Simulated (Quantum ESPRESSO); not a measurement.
The system is ScF3.

```
CELL_PARAMETERS angstrom
4.01245 0.00000 0.00000
0.00000 4.01245 0.00000
0.00000 0.00000 4.01245
ATOMIC_POSITIONS crystal
Sc 0.00000 0.00000 0.00000
F 0.00000 0.00000 0.50000
F 0.00000 0.50000 0.00000
F 0.50000 0.00000 0.00000
```

Base run:

- Program: Quantum ESPRESSO 7.5
- Functional: AM05
- Potentials or basis: GBRV 1.5 PBE
- Cutoff: 612 eV
- Density cutoff: 4898 eV
- k mesh: 6 × 6 × 6, shifted
- Occupations: fermi-dirac, width 0.05 eV
- Spin: no spin polarisation

Its results: pressure 1.5 GPa; electronic dielectric tensor (diagonal) 2.24.

The run is repeated on the same cell with these changes: functional from AM05 to BLYP. What comes out?

Pressure 5.4 GPa; electronic dielectric tensor (diagonal) 2.22.

BLYP binds less tightly than AM05, so the same cell stands under more pressure.

Caveats: the potentials were made for another functional, which shifts forces and pressure; the cell is more than 3 GPa from zero pressure, which shifts response properties (some runs).

Of two timed runs behind this (inputs of 4 atoms), the shorter took 4 min of wall time and the longer 4.2 min, on one thread of Intel Xeon at 2.5 GHz (Skylake/Cascade Lake). The hosts were shared with other jobs, which can slow a run.
